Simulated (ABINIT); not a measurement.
# HoS (Fm-3m) in ABINIT: notebook, part 2 of 2

ABINIT 10.8.3 (patched build). Earlier steps stand in the parts before.

## Step 3: Phonons, PBEsol+U, collinear spin, ferromagnetic start

Contents of run.abi:

```
# Datasets
ndtset 2

# Pseudopotentials
pp_dirpath "./"
pseudos "Ho.GGA_PBE-dft.xml, S.GGA_PBE-dft.xml"

# Structure
acell 3*1.0 Angstrom
rprim
     0.0000000000     2.7325000000     2.7325000000
     2.7325000000     0.0000000000     2.7325000000
     2.7325000000     2.7325000000     0.0000000000
ntypat 2
znucl 67 16
natom 2
typat 1 2
xred
            0.0            0.0            0.0
            1/2            1/2            1/2

# Plane-wave basis
ecut 419.055348 eV
pawecutdg 30.8
pawxcdev 0

# k points
ngkpt 4 4 4
nshiftk 4
shiftk
     0.5000000000     0.5000000000     0.5000000000
     0.5000000000     0.0000000000     0.0000000000
     0.0000000000     0.5000000000     0.0000000000
     0.0000000000     0.0000000000     0.5000000000

# Exchange and correlation
ixc -116133

# Bands and occupations
nband 26
occopt 3
tsmear 0.00183747

# Spin
nsppol 2
spinat
     0.0000000000     0.0000000000     4.0000000000
     0.0000000000     0.0000000000     0.0000000000

# DFT+U
usepawu 1
lpawu 3 -1
upawu 4.0 0.0 eV
jpawu 0.5 0.0 eV

# SCF cycle
nstep 80

# Output
prteig 0
prtebands 0
prtwf 0
prtden 0
prtpot 0

# Dataset 1: ground state
kptopt1 1
tolvrs1 1.0e-11
prtwf1 1
tolwfr1 1.0e-14
nbdbuf1 4
nline1 6

# Dataset 2: response at q = 0 to atomic displacements
rfphon2 1
rfatpol2 1 2
rfdir2 1 1 1
getwfk2 1
kptopt2 2
nqpt2 1
qpt2 0.0 0.0 0.0
tolvrs2 1.0e-8
```

Contents of mrgddb.in:

```
merged_DDB
HoS
2
runo_DS1_DDB
runo_DS2_DDB
```

Contents of anaddb.abi:

```
ddb_filepath "merged_DDB"
output_file "anaddb.abo"
outdata_prefix "ana"
asr 2
chneut 0
dipdip 0
dieflag 0
enunit 0
eivec 1
nph1l 1
qph1l 0.0 0.0 0.0 1.0
```

Potentials or basis: unnamed-code PAW PBE default generated set, frozen core.

On the command line:

```
$ abinit run.abi > log 2>&1
$ mrgddb < mrgddb.in > mrgddb.log 2>&1
$ anaddb anaddb.abi > anaddb.log 2>&1
```

run.abo:

```text
[... set-up lines left out ...]
 ETOT  1  -176.93600873963    -1.769E+02 1.690E+00 3.233E+02 1.779E+00 1.779E+00
 ETOT  2  -191.47141005563    -1.454E+01 2.412E-01 1.658E+03 1.288E+00 4.910E-01
 ETOT  3  -183.31877332558     8.153E+00 2.574E-01 8.483E+02 6.183E-01 5.283E-01
 ETOT  4  -183.39808095347    -7.931E-02 3.066E-02 7.533E+02 2.094E-01 7.376E-01
 ETOT  5  -183.90504357983    -5.070E-01 1.778E-02 7.560E+02 3.317E-02 7.164E-01
 ETOT  6  -175.80985935084     8.095E+00 3.543E-01 5.418E+02 2.683E-01 9.847E-01
 ETOT  7  -174.85132602315     9.585E-01 4.992E-03 5.245E+02 3.402E-02 1.019E+00
 ETOT  8  -182.08736904610    -7.236E+00 6.403E-01 5.246E+02 1.878E-01 8.310E-01
 ETOT  9  -197.35776579813    -1.527E+01 1.396E+01 8.242E+03 2.766E+00 2.903E+00
 ETOT 10  -196.59099422137     7.668E-01 3.142E+00 9.123E+03 2.194E+00 5.097E+00
[... 46 further cycles ...]
 ETOT 57  -181.92885115679     6.950E-07 7.087E-07 1.713E-05 3.503E-03 3.281E+00
 ETOT 58  -181.92885117034    -1.355E-08 1.036E-07 1.658E-06 6.044E-04 3.281E+00
 ETOT 59  -181.92885117986    -9.520E-09 6.527E-10 1.268E-06 5.979E-05 3.281E+00
 ETOT 60  -181.92885117987    -1.086E-11 1.553E-08 1.053E-06 2.580E-04 3.281E+00
 ETOT 61  -181.92885117922     6.513E-10 1.184E-09 1.388E-07 7.705E-05 3.281E+00
 ETOT 62  -181.92885117912     9.857E-11 3.118E-10 1.007E-09 5.126E-05 3.281E+00
 ETOT 63  -181.92885117914    -1.597E-11 7.897E-12 4.678E-10 5.223E-06 3.281E+00
 ETOT 64  -181.92885117914    -1.137E-12 2.785E-13 2.271E-11 1.621E-06 3.281E+00
 ETOT 65  -181.92885117914     6.537E-13 3.792E-13 2.216E-11 8.017E-07 3.281E+00
 ETOT 66  -181.92885117914    -2.814E-12 9.798E-15 8.016E-12 9.273E-08 3.281E+00

 At SCF step   66  max residual=  9.80E-15 < tolwfr=  1.00E-14 AND nres2   =  8.02E-12 < tolvrs=  1.00E-11 =>converged.

[... 378 lines left out ...]
   if specified in the inputs, asr has been imposed
     j1       j2             matrix element
  dir pert dir pert     real part    imaginary part

   1    1   1    1         0.0718097616         0.0000000000
   1    1   1    2        -0.0718097616         0.0000000000

   2    1   2    1         0.0718097616         0.0000000000
   2    1   2    2        -0.0718097616         0.0000000000
[... 10 lines left out ...]
   3    2   3    1        -0.0718097879         0.0000000000
   3    2   3    2         0.0718097879         0.0000000000

  Phonon wavevector (reduced coordinates) :  0.00000  0.00000  0.00000
 Phonon energies in Hartree :
   0.000000E+00  0.000000E+00  0.000000E+00  1.211346E-03  1.211346E-03
   1.211346E-03
 Phonon frequencies in cm-1    :
   0.000000E+00  0.000000E+00  0.000000E+00  2.658597E+02  2.658597E+02
   2.658597E+02

== END DATASET(S) ==============================================================
================================================================================

 -outvars: echo values of variables after computation  --------
            acell      1.8897261259E+00  1.8897261259E+00  1.8897261259E+00 Bohr
           etotal1    -1.8192885118E+02
           etotal2     3.8304817218E+00
            fcart1    -0.0000000000E+00 -0.0000000000E+00 -0.0000000000E+00
                      -0.0000000000E+00 -0.0000000000E+00 -0.0000000000E+00
            fcart2     0.0000000000E+00  0.0000000000E+00  0.0000000000E+00
                       0.0000000000E+00  0.0000000000E+00  0.0000000000E+00
            rprim      0.0000000000E+00  2.7325000000E+00  2.7325000000E+00
                       2.7325000000E+00  0.0000000000E+00  2.7325000000E+00
                       2.7325000000E+00  2.7325000000E+00  0.0000000000E+00
           strten1    -1.6873672266E-04 -1.6873672266E-04 -1.6873672266E-04
                       0.0000000000E+00  0.0000000000E+00  0.0000000000E+00
           strten2     0.0000000000E+00  0.0000000000E+00  0.0000000000E+00
                       0.0000000000E+00  0.0000000000E+00  0.0000000000E+00
           xangst      0.0000000000E+00  0.0000000000E+00  0.0000000000E+00
                       2.7325000000E+00  2.7325000000E+00  2.7325000000E+00
             xred      0.0000000000E+00  0.0000000000E+00  0.0000000000E+00
                       5.0000000000E-01  5.0000000000E-01  5.0000000000E-01
 Calculation completed.
```

It took 21 min on 1 thread of Arm Neoverse V1, shared host; peak memory 1.3 GiB.

Results:

```yaml
Free_energy: -4950.5362 eV
Pressure: 5.0 GPa
Net_moment: 3.27 μB per cell
Site_moments: Ho +3.28; S -0.01 μB
Highest_phonon_frequency_at_Γ_LO-TO_splitting_left_out: 266 cm⁻¹
```

Phonon frequencies in cm⁻¹ (negative: imaginary):
```csv
q point,frequencies
"(0.000, 0.000, 0.000)",0 0 0 266 266 266
```

Caveat: the mesh is coarse for a metal's response; the cell is more than 3 GPa from zero pressure, which shifts response properties; the magnetic or orbital state may not be the lowest; this build's spin-polarised response under this functional may be imprecise; the PAW data sets were made with another functional, which shifts forces and pressure a little. The state reached can hang on the start; a lower one may exist.
